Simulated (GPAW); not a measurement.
Set up this calculation in GPAW 26.7.0, as an ASE script.

* Task: molecular dynamics
* Functional: WC
* Potentials or basis: PAW data sets generated in the run's folder for this functional
* Cutoff: 560 eV
* Basis: pw
* k mesh: 3 × 3 × 3
* Occupations: fermi-dirac, width 0.1 eV
* Spin: no spin polarisation
* Maxiter: 150
* Supercell: 1 × 1 × 1
* Supercell k mesh: 3 × 3 × 3
* Temperature: 100 K
* Time step: 2 fs
* Md steps: 20
* Ensemble: langevin
* Md seed: 693
* Convergence: density=1e-05

The structure of Sr3SnO lies in POSCAR:

```
Sr3SnO
1.0
    5.1200000000      0.0000000000      0.0000000000
    0.0000000000      5.1200000000      0.0000000000
    0.0000000000      0.0000000000      5.1200000000
Sn Sr O
1 3 1
Direct
    0.0000000000      0.0000000000      0.0000000000
    0.5000000000      0.5000000000      0.0000000000
    0.5000000000      0.0000000000      0.5000000000
    0.0000000000      0.5000000000      0.5000000000
    0.5000000000      0.5000000000      0.5000000000
```

The input as run:

run.py

```python
import numpy as np
import time
from ase import units
from ase.io import read
from ase.md.langevin import Langevin
from ase.md.velocitydistribution import MaxwellBoltzmannDistribution, Stationary
from gpaw import GPAW, PW, setup_paths

setup_paths.insert(0, '.')

atoms = read('POSCAR')

calc = GPAW(mode=PW(560),
            xc='WC',
            kpts={'size': (3, 3, 3), 'gamma': True},
            occupations={'name': 'fermi-dirac', 'width': 0.1},
            nbands=41,
            convergence={'density': 1e-05},
            maxiter=150,
            symmetry={'point_group': False},
            txt='gpaw.txt')
atoms.calc = calc
rng = np.random.default_rng(693)
MaxwellBoltzmannDistribution(atoms, temperature_K=100, force_temp=True, rng=rng)
Stationary(atoms)
dyn = Langevin(atoms, 2.0 * units.fs, temperature_K=100, friction=0.02 / units.fs, fixcm=False, rng=rng,
      trajectory='md.traj', logfile='-')
start = time.time()
for _ in dyn.irun(20):
    if time.time() - start > 380:  # wall-time guard, s
        break
```

Potentials or basis: PAW data sets generated in the run's folder for this functional, pw.

Launch:

```bash
$ gpaw-setup -f WC O Sn Sr
$ OMP_NUM_THREADS=1 python run.py
```

It took 4.7 min on 1 thread of Intel(R) Xeon(R) 6975P-C (Granite Rapids), with other jobs on the host, peak memory 0.23 GiB.
